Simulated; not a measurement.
# ScCuO2, a database entry at a rescaled volume

```
Cu Sc O
1.0
     3.21707    0.00000    0.00000
    -1.60853    2.78607    0.00000
     0.00000    0.00000   11.32989
Cu Sc O
2 2 4
Cartesian
  -0.0002 1.8575 2.8325
  1.6084 0.9286 8.4974
  0.0000 0.0000 0.0000
  0.0000 0.0000 5.6649
  -0.0002 1.8575 1.0197
  1.6084 0.9286 6.6846
  -0.0002 1.8575 4.6453
  1.6085 0.9289 10.3102
```

Single point with r2SCAN, with U_eff = 2.93 eV on Cu d (all-electron-ortho-atomic projectors), no spin polarisation. Cutoff 500 eV, PAW datasets, 9×9×3 Γ-centred k mesh, gaussian filling (width 0.0151 eV).

(1) What do density and ELF say about some of the short contacts?

(2) Is the cell too large or too small?

(3) Which orbitals make up the band edges?

(4) Which atom feels the largest force, and which way?

(5) Which element gives electrons and which takes them?

(6) What is the band gap?

Origin: a database entry at a rescaled volume.

## Answers

(1) Cu–O at 1.81 Å: least valence density 0.88 e/Å³ and ELF 0.23 there. Sc–O at 2.12 Å: least valence density 0.48 e/Å³ and ELF 0.15 there. Both are smooth PAW fields, read partly inside the augmentation spheres.

(2) The pressure is 1.0 GPa (compression positive), so with the atoms held at these fractions the cell would first expand. The principal stresses -0.5, -0.5, 4.0 GPa differ, so its shape would change too.

(3) Within 0.7 eV of the edges, the states project mainly on Cu d (62 %), O p (21 %) and Cu s (13 %) below the gap and on Sc d (54 %) and Cu s (15 %) above it.

(4) The largest is on O7 (and as large on other atoms): 0.42 eV/Å, components (0.00, 0.00, 0.42). It makes 180° with the line to a nearest neighbour, Cu1 at 1.81 Å, pointing away from it.

(5) Bader charges in e: Sc +2.10, Cu +0.57, O -1.33. In the mean Sc gives up most and O takes most.

(6) The gap is 3.02 eV, indirect (the least direct gap found is 3.06 eV).

Time and hardware: the run behind this (8 atoms in its input) took 46 s of wall time on one thread (processor not recorded). The program was a development build.
